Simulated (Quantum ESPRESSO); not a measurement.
# TiPbO3 (P4mm) in Quantum ESPRESSO: a series of runs, part 2 of 2

Quantum ESPRESSO 7.5.

## Step 3: Phonons, WC

pw.in

```
&CONTROL
  calculation = 'scf'
  prefix = 'pwscf'
  outdir = './tmp'
  pseudo_dir = './pseudo'
  tprnfor = .true.
  tstress = .true.
  disk_io = 'low'
/
&SYSTEM
  ibrav = 0
  nat = 5
  ntyp = 3
  ecutwfc = 84
  nbnd = 31
  input_dft = 'wc'
  occupations = 'smearing'
  smearing = 'fd'
  degauss = 0.00367493
/
&ELECTRONS
  conv_thr = 1d-09
  electron_maxstep = 120
  mixing_beta = 0.5
/
ATOMIC_SPECIES
Pb   207.2000 Pb.upf
Ti    47.8670 Ti.upf
O     15.9990 O.upf
CELL_PARAMETERS angstrom
   3.8795519000    0.0000000000    0.0000000000
   0.0000000000    3.8795519000    0.0000000000
   0.0000000000    0.0000000000    4.2858876200
ATOMIC_POSITIONS crystal
Pb     0.0000000000    0.0000000000    0.1235879500
Ti     0.5000000000    0.5000000000    0.5825144400
O      0.5000000000    0.5000000000    0.9957823200
O      0.5000000000    0.0000000000    0.4941576500
O      0.0000000000    0.5000000000    0.4941576500
K_POINTS automatic
4 4 4 1 1 1
```

relax.in

```
&CONTROL
  calculation = 'vc-relax'
  prefix = 'pwscf'
  outdir = './tmp'
  pseudo_dir = './pseudo'
  tprnfor = .true.
  tstress = .true.
  disk_io = 'low'
  nstep = 40
  forc_conv_thr = 0.0001
  etot_conv_thr = 1d-06
/
&SYSTEM
  ibrav = 0
  nat = 5
  ntyp = 3
  ecutwfc = 84
  nbnd = 31
  input_dft = 'wc'
  occupations = 'smearing'
  smearing = 'fd'
  degauss = 0.00367493
/
&ELECTRONS
  conv_thr = 1d-09
  electron_maxstep = 120
  mixing_beta = 0.5
/
&IONS
  ion_dynamics = 'bfgs'
/
&CELL
  cell_dynamics = 'bfgs'
  press = 0
  press_conv_thr = 0.2
/
ATOMIC_SPECIES
Pb   207.2000 Pb.upf
Ti    47.8670 Ti.upf
O     15.9990 O.upf
CELL_PARAMETERS angstrom
   3.8795519000    0.0000000000    0.0000000000
   0.0000000000    3.8795519000    0.0000000000
   0.0000000000    0.0000000000    4.2858876200
ATOMIC_POSITIONS crystal
Pb     0.0000000000    0.0000000000    0.1235879500
Ti     0.5000000000    0.5000000000    0.5825144400
O      0.5000000000    0.5000000000    0.9957823200
O      0.5000000000    0.0000000000    0.4941576500
O      0.0000000000    0.5000000000    0.4941576500
K_POINTS automatic
4 4 4 1 1 1
```

scf2.in

```
&CONTROL
  calculation = 'scf'
  prefix = 'pwscf'
  outdir = './tmp'
  pseudo_dir = './pseudo'
  tprnfor = .true.
  tstress = .true.
  disk_io = 'low'
/
&SYSTEM
  ibrav = 0
  nat = 5
  ntyp = 3
  ecutwfc = 84
  nbnd = 31
  input_dft = 'wc'
  occupations = 'fixed'
/
&ELECTRONS
  conv_thr = 1d-13
  electron_maxstep = 120
  mixing_beta = 0.5
  startingpot = 'file'
  startingwfc = 'file'
/
ATOMIC_SPECIES
Pb   207.2000 Pb.upf
Ti    47.8670 Ti.upf
O     15.9990 O.upf
CELL_PARAMETERS angstrom
   3.8831161654    0.0000000000    0.0000000000
   0.0000000000    3.8831161654    0.0000000000
   0.0000000000    0.0000000000    4.1440502907
ATOMIC_POSITIONS crystal
Pb     0.0000000000    0.0000000000    0.1095670517
Ti     0.5000000000    0.5000000000    0.5758533726
O      0.5000000000    0.5000000000    1.0056075053
O      0.5000000000    0.0000000000    0.4995860402
O      0.0000000000    0.5000000000    0.4995860402
K_POINTS automatic
4 4 4 1 1 1
```

ph.in

```
phonons of TiPbO3
&INPUTPH
  prefix = 'pwscf'
  outdir = './tmp'
  tr2_ph = 1d-16
  fildyn = 'dyn'
  niter_ph = 60
  alpha_mix(1) = 0.7
  epsil = .true.
/
0.0000000000 0.0000000000 0.0000000000
```

dynmat.in

```
&INPUT
  fildyn = 'dyn'
  asr = 'crystal'
  lperm = .true.
  filout = 'dynmat.disp'
  fileig = 'dynmat.eig'
/
```

dynmat_lo.in

```
&INPUT
  fildyn = 'dyn'
  asr = 'crystal'
  filout = 'dynmat_lo.disp'
  fileig = 'dynmat_lo.eig'
  q(1) = 0
  q(2) = 0
  q(3) = 1
/
```

Potentials or basis: PseudoDojo 0.4.1 SR PBE standard.

Run with:

```bash
$ OMP_NUM_THREADS=1 pw.x -in pw.in > pw.out
$ OMP_NUM_THREADS=1 pw.x -in relax.in > relax.out
$ OMP_NUM_THREADS=1 pw.x -in scf2.in > scf2.out
$ OMP_NUM_THREADS=1 ph.x -in ph.in > ph.out
$ OMP_NUM_THREADS=1 dynmat.x -in dynmat.in > dynmat.out
$ OMP_NUM_THREADS=1 dynmat.x -in dynmat_lo.in > dynmat_lo.out
```

pw.out:

```text
This program is part of the open-source Quantum ESPRESSO suite
     for quantum simulation of materials; please cite
         "P. Giannozzi et al., J. Phys.:Condens. Matter 21 395502 (2009);
         "P. Giannozzi et al., J. Phys.:Condens. Matter 29 465901 (2017);
         "P. Giannozzi et al., J. Chem. Phys. 152 154105 (2020);
     in publications or presentations arising from this work. More details at

     IMPORTANT: XC functional enforced from input :
     Exchange-correlation= WC
                           (   1   4  11   4   0   0   0)
     Any further DFT definition will be discarded
     Please, verify this is what you really want

     Message from routine setup:
     using ibrav=0 with symmetry is DISCOURAGED, use correct ibrav instead

     G-vector sticks info
     --------------------
     sticks:   dense  smooth     PW     G-vecs:    dense   smooth      PW
     Sum        1441    1441    405                45239    45239    6709

     Using Slab Decomposition

     bravais-lattice index     =            0
     lattice parameter (alat)  =       7.3313  a.u.
     unit-cell volume          =     435.3119 (a.u.)^3
     number of atoms/cell      =            5
     number of atomic types    =            3
     number of electrons       =        44.00
     number of Kohn-Sham states=           31
     kinetic-energy cutoff     =      84.0000  Ry
     charge density cutoff     =     336.0000  Ry
     scf convergence threshold =      1.0E-09
     mixing beta               =       0.5000
     number of iterations used =            8  plain     mixing
     Exchange-correlation= WC
                           (   1   4  11   4   0   0   0)

     celldm(1)=   7.331291  celldm(2)=   0.000000  celldm(3)=   0.000000
     celldm(4)=   0.000000  celldm(5)=   0.000000  celldm(6)=   0.000000

     crystal axes: (cart. coord. in units of alat)
               a(1) = (   1.000000   0.000000   0.000000 )
               a(2) = (   0.000000   1.000000   0.000000 )
               a(3) = (   0.000000   0.000000   1.104738 )

     reciprocal axes: (cart. coord. in units 2 pi/alat)
               b(1) = (  1.000000  0.000000  0.000000 )
               b(2) = (  0.000000  1.000000  0.000000 )
[... 32 lines left out ...]
                l(2) =   0
                l(3) =   1
                l(4) =   1
                l(5) =   2

     atomic species   valence    mass     pseudopotential
     Pb               14.00   207.20000     Pb( 1.00)
     Ti               12.00    47.86700     Ti( 1.00)
     O                 6.00    15.99900     O ( 1.00)

      8 Sym. Ops. (no inversion) found

   Cartesian axes

     site n.     atom                  positions (alat units)
         1        Pb     tau(   1) = (   0.0000000   0.0000000   0.1365323  )
         2        Ti     tau(   2) = (   0.5000000   0.5000000   0.6435257  )
         3        O      tau(   3) = (   0.5000000   0.5000000   1.1000784  )
         4        O      tau(   4) = (   0.5000000   0.0000000   0.5459146  )
         5        O      tau(   5) = (   0.0000000   0.5000000   0.5459146  )

     number of k points=     6  Fermi-Dirac smearing, width (Ry)=  0.0037
                       cart. coord. in units 2pi/alat
        k(    1) = (   0.1250000   0.1250000   0.1131490), wk =   0.2500000
        k(    2) = (   0.1250000   0.1250000   0.3394471), wk =   0.2500000
        k(    3) = (   0.1250000   0.3750000   0.1131490), wk =   0.5000000
        k(    4) = (   0.1250000   0.3750000   0.3394471), wk =   0.5000000
        k(    5) = (   0.3750000   0.3750000   0.1131490), wk =   0.2500000
        k(    6) = (   0.3750000   0.3750000   0.3394471), wk =   0.2500000

     Dense  grid:    45239 G-vectors     FFT dimensions: (  45,  45,  48)

     Initial potential from superposition of free atoms

     starting charge      43.9963, renormalised to      44.0000
     Starting wfcs are   31 randomized atomic wfcs

     Self-consistent Calculation

     iteration #  1     ecut=    84.00 Ry     beta= 0.50
     Davidson diagonalization with overlap
     ethr =  1.00E-02,  avg # of iterations =  4.3

     total energy              =    -357.93327808 Ry
     estimated scf accuracy    <       1.80657149 Ry
[... 71 lines left out ...]
     iteration # 12     ecut=    84.00 Ry     beta= 0.50
     Davidson diagonalization with overlap
     ethr =  4.27E-11,  avg # of iterations =  1.0

     End of self-consistent calculation

          k = 0.1250 0.1250 0.1131 (  5655 PWs)   bands (ev):

   -46.5054 -22.9248 -22.7966 -22.7964  -7.7291  -6.8555  -6.5944  -5.2556
    -5.2535  -5.2056  -5.1153  -5.0009   3.3520   6.1341   6.1563   6.6978
     7.4544   7.8488   8.0768   8.3013   8.6686   8.7828  12.3568  12.9850
    13.1749  15.0613  15.1915  15.4654  16.6360  16.9082  21.0454
[... 31 lines left out ...]
   -46.5029 -22.9349 -22.8436 -22.8436  -6.9477  -6.8232  -6.6080  -5.2022
    -5.1871  -5.0385  -4.9095  -4.8749   2.8676   5.0706   5.2225   5.4678
     6.2802   6.5334   7.3829   8.9823   9.0634   9.3727  13.2395  13.3924
    13.6564  15.6685  16.0155  16.2651  16.5568  17.0196  21.5914

     the Fermi energy is    10.7823 ev

!    total energy              =    -358.66557838 Ry
     estimated scf accuracy    <          1.2E-10 Ry
     smearing contrib. (-TS)   =      -0.00000000 Ry
     internal energy E=F+TS    =    -358.66557838 Ry

     The total energy is F=E-TS. E is the sum of the following terms:
     one-electron contribution =     -88.96111012 Ry
     hartree contribution      =      72.76185833 Ry
     xc contribution           =     -82.04088221 Ry
     ewald contribution        =    -260.42544438 Ry

     convergence has been achieved in  12 iterations

     Forces acting on atoms (cartesian axes, Ry/au):

     atom    1 type  1   force =     0.00000000    0.00000000   -0.00030681
     atom    2 type  2   force =     0.00000000    0.00000000    0.00497642
     atom    3 type  3   force =     0.00000000    0.00000000   -0.00765738
     atom    4 type  3   force =     0.00000000    0.00000000    0.00149389
     atom    5 type  3   force =     0.00000000    0.00000000    0.00149389

     Total force =     0.009379     Total SCF correction =     0.000021

     Computing stress (Cartesian axis) and pressure

          total   stress  (Ry/bohr**3)                   (kbar)     P=      -22.61
  -0.00015513   0.00000000   0.00000000          -22.82        0.00        0.00
   0.00000000  -0.00015513   0.00000000            0.00      -22.82        0.00
   0.00000000   0.00000000  -0.00015081            0.00        0.00      -22.18

=------------------------------------------------------------------------------=
   JOB DONE.
=------------------------------------------------------------------------------=
```

scf2.out:

```text
This program is part of the open-source Quantum ESPRESSO suite
     for quantum simulation of materials; please cite
         "P. Giannozzi et al., J. Phys.:Condens. Matter 21 395502 (2009);
         "P. Giannozzi et al., J. Phys.:Condens. Matter 29 465901 (2017);
         "P. Giannozzi et al., J. Chem. Phys. 152 154105 (2020);
[... 216 lines left out ...]
   0.00000000  -0.00000055   0.00000000            0.00       -0.08        0.00
   0.00000000   0.00000000  -0.00000126            0.00        0.00       -0.19

=------------------------------------------------------------------------------=
   JOB DONE.
=------------------------------------------------------------------------------=
```

Run time: 18 min. Hardware: 1 thread of Arm Neoverse V2, shared host; peak memory 0.1 GiB.

Results:

```
Free energy                                             : -4879.9036 eV
Relaxed volume                                          : 12.50 Å³/atom
Relaxed cell                                            : a = 3.883 Å, b = 3.883 Å, c = 4.144 Å, α = 90.00°, β = 90.00°, γ = 90.00°
Space group after relaxing (to 0.05 Å)                  : P4mm (No. 99)
Pressure after relaxing                                 : 0.0 GPa
Electronic dielectric tensor (diagonal)                 : 7.44, 7.44, 6.76
Born charges (mean of the diagonal)                     : Pb +3.68; Ti +5.90; O -2.90, -3.33 e
Highest phonon frequency at Γ, LO-TO splitting left out : 633 cm⁻¹
Static dielectric tensor (diagonal)                     : 119.91, 119.91, 28.56
```

Forces on the atoms (eV/Å):
```
Pb   0.000  0.000 -0.001
Ti   0.000  0.000 -0.001
O    0.000  0.000 -0.002
O    0.000  0.000  0.002
O    0.000  0.000  0.002
```

The path:
| step | energy change (eV) | largest force (eV/Å) | pressure (GPa) | volume (Å³) |
| --- | --- | --- | --- | --- |
| 1 | 0.0000 | 0.1969 | -2.26 | 64.51 |
| 2 | -0.0058 | 0.1189 | -0.09 | 63.77 |
| 3 | -0.0063 | 0.0774 | -0.04 | 63.69 |
| 4 | -0.0066 | 0.0734 | 0.01 | 63.62 |
| 5 | -0.0069 | 0.0551 | 0.02 | 63.55 |
| 6 | -0.0072 | 0.0261 | 0.02 | 63.46 |
| 7 | -0.0075 | 0.0137 | -0.01 | 63.38 |
| 8 | -0.0077 | 0.0499 | -0.04 | 63.32 |
| 9 | -0.0081 | 0.0907 | -0.06 | 63.20 |
| 10 | -0.0086 | 0.1246 | -0.07 | 63.03 |
| 11 | -0.0093 | 0.1442 | -0.06 | 62.76 |
| 12 | -0.0098 | 0.1159 | -0.03 | 62.53 |
| 13 | -0.0101 | 0.0493 | -0.05 | 62.50 |
| 14 | -0.0101 | 0.0026 | -0.01 | 62.49 |
| 15 | -0.0101 | 0.0021 | 0.00 | 62.49 |

Final structure:
```cif
data_structure
_symmetry_space_group_name_H-M 'P 1'
_symmetry_Int_Tables_number 1
_cell_length_a 3.8831
_cell_length_b 3.8831
_cell_length_c 4.1441
_cell_angle_alpha 90.000
_cell_angle_beta 90.000
_cell_angle_gamma 90.000
_cell_volume 62.49
loop_
_atom_site_label
_atom_site_type_symbol
_atom_site_fract_x
_atom_site_fract_y
_atom_site_fract_z
_atom_site_occupancy
Pb1 Pb 0.00000 0.00000 0.10957 1
Ti1 Ti 0.50000 0.50000 0.57585 1
O1 O 0.50000 0.50000 0.00561 1
O2 O 0.50000 0.00000 0.49959 1
O3 O 0.00000 0.50000 0.49959 1
```

Phonon frequencies in cm⁻¹ (negative: imaginary):
| q point | frequencies |
| --- | --- |
| (0.000, 0.000, 0.000) | -17 -7 -7 87 87 140 193 193 265 273 273 341 495 495 633 |

Electronic dielectric tensor:
```
7.44 0.00 0.00
0.00 7.44 0.00
0.00 0.00 6.76
```

Born effective charge tensors (e):
atom 1, Pb
```
3.77 0.00 0.00
0.00 3.77 0.00
0.00 0.00 3.51
```
atom 2, Ti
```
6.23 0.00 0.00
0.00 6.23 0.00
0.00 0.00 5.26
```
atom 3, O
```
-2.16  0.00  0.00
 0.00 -2.16  0.00
 0.00  0.00 -4.37
```
atom 4, O
```
-2.62  0.00  0.00
 0.00 -5.23  0.00
 0.00  0.00 -2.15
```
atom 5, O
```
-5.23  0.00  0.00
 0.00 -2.62  0.00
 0.00  0.00 -2.15
```

Optical modes at Γ, degenerate ones joined, polar ones without the macroscopic field:
```
cm⁻¹  components  symmetry     active in  IR intensity, summed ((D/Å)²/amu)
  88           2         E  IR and Raman                              31.68
 142           1        A1  IR and Raman                               7.90
 194           2         E  IR and Raman                              90.06
 265           1        B1         Raman                               0.00
 273           2         E  IR and Raman                               1.34
 342           1        A1  IR and Raman                              21.41
 495           2         E  IR and Raman                              29.35
 633           1        A1  IR and Raman                              26.57
```

Zone-centre frequencies without and with the macroscopic field along z (cm⁻¹):
|  | optical modes in rising order |
| --- | --- |
| without | 88 88 142 194 194 265 273 273 342 495 495 633 |
| with the field | 88 88 187 194 194 265 273 273 440 495 495 769 |

Static dielectric tensor, electrons and zone-centre modes:
```
119.91   0.00   0.00
  0.00 119.91   0.00
  0.00   0.00  28.56
```

Caveat: the potentials were made for another functional, which shifts forces and pressure. Spin-orbit coupling is left out, which matters for the levels of Pb.
